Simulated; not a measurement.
InTe under compression and expansion

```
In Te
1.0
     3.61000    0.00000    0.00000
     0.00000    3.61000    0.00000
     0.00000    0.00000    3.61000
In Te
1 1
Direct
  0.00000 0.00000 0.00000
  0.50000 0.50000 0.50000
```

The geometry is COD entry 1537671, unchecked; take it as a test cell.

No spin–orbit coupling, which matters for the heavy atoms here.

Methods: DFT, LDA, all-electron LAPW, scalar-relativistic; DFT, LDA, PAW with the program's default frozen-core files, scalar-relativistic.

For LAPW: a Γ-centred 10×10×10 k mesh, Fermi–Dirac smearing of 0.05 eV, basis error target 1 meV/atom, no spin polarisation. PAW takes a cutoff of 420 eV at this cell (files made with PBE, cores remade for this functional). The runs share mesh, smearing and spin set-up. Plane-wave (PAW) pressures include the program's estimate of the Pulay term.

The cell above is scaled evenly, with fractional coordinates and shape held.

```
V/V(cell)  V (Å³/atom)  P, LAPW (GPa)  P, PAW (GPa)  free energy over the lowest listed, PAW (meV/atom)
   0.9400       22.112          14.36         14.32                                               148.9
   0.9600       22.582          12.10         12.06                                               110.2
   0.9800       23.052          10.07         10.03                                                77.8
   0.9900       23.288           9.12          9.09                                                63.7
   1.0000       23.523           8.22          8.19                                                51.1
   1.0100       23.758           7.36          7.33                                                39.7
   1.0200       23.993           6.54          6.51                                                29.5
   1.0400       24.464           5.02          5.00                                                12.7
   1.0600       24.934           3.68          3.66                                                 0.0
```

Run times: 18 timed runs behind this (inputs of 2 atoms) took 4.5 to 25 s of wall time each (median 16 s), on one thread of Arm Neoverse V2. Launch command: `dft run input.yaml --threads 1 --pin off --max-ram 3072MiB --backend cpu --events-out ev --progress --plain --runs-dir out`. The hosts were shared, and the program was a development build.
